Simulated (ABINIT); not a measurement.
Input of an ABINIT 10.8.3 (patched build) run:

File run.abi:

```
# Pseudopotentials
pp_dirpath "./"
pseudos "Ta.GGA_PBE-JTH.xml, Co.GGA_PBE-JTH.xml"

# Structure
acell 3*1.0
rprim
     0.0000000000     6.3400311481     6.3400311481
     6.3400311481     0.0000000000     6.3400311481
     6.3400311481     6.3400311481     0.0000000000
ntypat 2
znucl 73 27
natom 6
typat 1 1 2 2 2 2
xcart
     9.5100467222     9.5100467222     9.5100467222
     6.3400311481     6.3400311481     6.3400311481
     4.7550233611     1.5850077870     4.7550233611
     4.7550233611     4.7550233611     1.5850077870
     1.5850077870     4.7550233611     4.7550233611
     1.5850077870     1.5850077870     1.5850077870

# Plane-wave basis
ecut 26.0
pawecutdg 48.0
pawxcdev 0

# k points
kptopt 1
ngkpt 7 7 7
nshiftk 1
shiftk 0.0 0.0 0.0

# Exchange and correlation
ixc 11

# Bands and occupations
nband 59
occopt 3
tsmear 0.00183747

# Spin
nsppol 2
spinat
     0.0000000000     0.0000000000     0.0000000000
     0.0000000000     0.0000000000     0.0000000000
     0.0000000000     0.0000000000     5.0000000000
     0.0000000000     0.0000000000     5.0000000000
     0.0000000000     0.0000000000     5.0000000000
     0.0000000000     0.0000000000     5.0000000000

# SCF cycle
nstep 100
tolvrs 1.0e-9

# Output
iomode 3
prtwf 0
prteig 0
prtebands 0
enunit 2
prtden 1
prtvha 1
prtvclmb 1
prtpot 1
```

Potentials or basis: JTH PAW PBE v2.0.

Run with:

```bash
$ mpirun --bind-to none -np 4 abinit run.abi > log 2>&1
```

What does it give for the pressure?

1.9 GPa.

Estimate the site moments.

Ta -0.03; Co +0.37 μB.

What does it give for the band gap on the k mesh?

None (metal or under the smearing width).

 Spin-orbit coupling is left out, which matters for the levels of Ta.

Time and hardware: the PBE single point behind this (6 atoms in its input) took 3.2 min on 4 MPI ranks of Arm Neoverse V2. The host was shared with other jobs, which can slow a run.
